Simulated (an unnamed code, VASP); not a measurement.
**Two plane-wave programs on BP**

The input INCAR:

```
SYSTEM = BP
PREC     = Accurate       ! precision mode
ENCUT    = 520            ! plane-wave cutoff, eV
EDIFF    = 1E-7           ! SCF threshold, eV
ISMEAR   = -1             ! smearing method
SIGMA    = 0.05           ! smearing width, eV
LREAL    = .False.        ! projectors in reciprocal space
LASPH    = .True.         ! aspherical terms in the spheres
NELM     = 80             ! most SCF steps
ALGO     = Normal         ! electronic algorithm
ISIF     = 2              ! what is computed and relaxed
LWAVE    = .False.        ! write WAVECAR
LCHARG   = .False.        ! write CHGCAR
GGA      = PE             ! functional
NBANDS   = 16             ! bands
```

KPOINTS

```
Automatic mesh
0
Gamma
  10 10 5
  0 0 0
```

File POSCAR:

```
BP
1.0
    3.1452250074      0.0000000000      0.0000000000
   -1.5726125038      2.7238447571      0.0000000000
    0.0000000000      0.0000000000      5.2185772855
P B
2 2
Direct
    0.3333333333      0.6666666667      0.3745926600
    0.6666666667      0.3333333333      0.8745926600
    0.3333333333      0.6666666667      0.0004073400
    0.6666666667      0.3333333333      0.5004073400
```

The input input.yaml:

```yaml
crystal:
  lattice:
    - [3.1452250074, 0.0, 0.0]
    - [-1.5726125038, 2.7238447571, 0.0]
    - [0.0, 0.0, 5.2185772855]
  atoms:
    - { symbol: P, position: [0.3333333333, 0.6666666667, 0.37459266] }
    - { symbol: P, position: [0.6666666667, 0.3333333333, 0.87459266] }
    - { symbol: B, position: [0.3333333333, 0.6666666667, 0.00040734] }
    - { symbol: B, position: [0.6666666667, 0.3333333333, 0.50040734] }
hamiltonian:
  xc: pbe
  pseudopotentials: { kind: paw }
kpoints:
  mp_grid: { grid: [10, 10, 5] }
scf:
  occupations: { method: fermi_dirac, width: 0.05 }
output:
  forces: true
  stress: true
  eigenvalues: true
```

Change from the starting cell: volume scaled by 0.96.

Alike in both runs: task single point; functional PBE; k mesh 10 × 10 × 5; occupations fermi-dirac, width 0.05 eV; no spin polarisation.

```csv
,VASP,unnamed code
version,VASP 6.6.1,unnamed code
potentials or method,"VASP PAW PBE potentials, release 64 (P, B)",unnamed-code PAW
plane-wave cutoff (eV),520,420
valence electrons in the cell,16,16
```

VASP gave:

| Property | Result |
| --- | --- |
| gap on the k mesh at the Fermi level (eV) | 0.99 |
| least direct gap on the mesh (eV) | 2.76 |
| pressure (GPa) | 8.8 |
| largest component of the traceless stress (GPa) | 0.12 |
| rms of the force components (eV/Å) | 0.017 |

Problem. Estimate the unnamed code's values.

Solution. gap on the k mesh at the Fermi level (eV): 1.00; least direct gap on the mesh (eV): 2.76; pressure (GPa): 9.1; largest component of the traceless stress (GPa): 0.11; rms of the force components (eV/Å): 0.017.

Atom by atom the forces differ by 0.001 eV/Å (rms over components). The functional is the same, so the differences come from potentials, cutoffs and numerics.

Caveats: an odd mesh through Γ misses points on the zone boundary, where band edges often lie (VASP); odd divisions of the mesh miss points on the zone boundary, where band edges often lie, so the gap on the mesh can be too wide (unnamed code).

Time and hardware:

|  | VASP | unnamed code |
| --- | --- | --- |
| wall time | not given | 0.97 s |
| run on | 1 core | 2 threads |
| processor | Intel Xeon Platinum 8488C (Sapphire Rapids) | Arm Neoverse V2 |
| launch command | `mpirun -np 1 vasp_std > vasp.out` | `dft run input.yaml --threads 2 --pin off --max-ram 5120MiB --backend cpu --events-out ev --progress --plain --runs-dir out` |

Each run was timed once on a shared host, so it is rough. A run may also have computed things that aren't shown. The unnamed code was a development build.
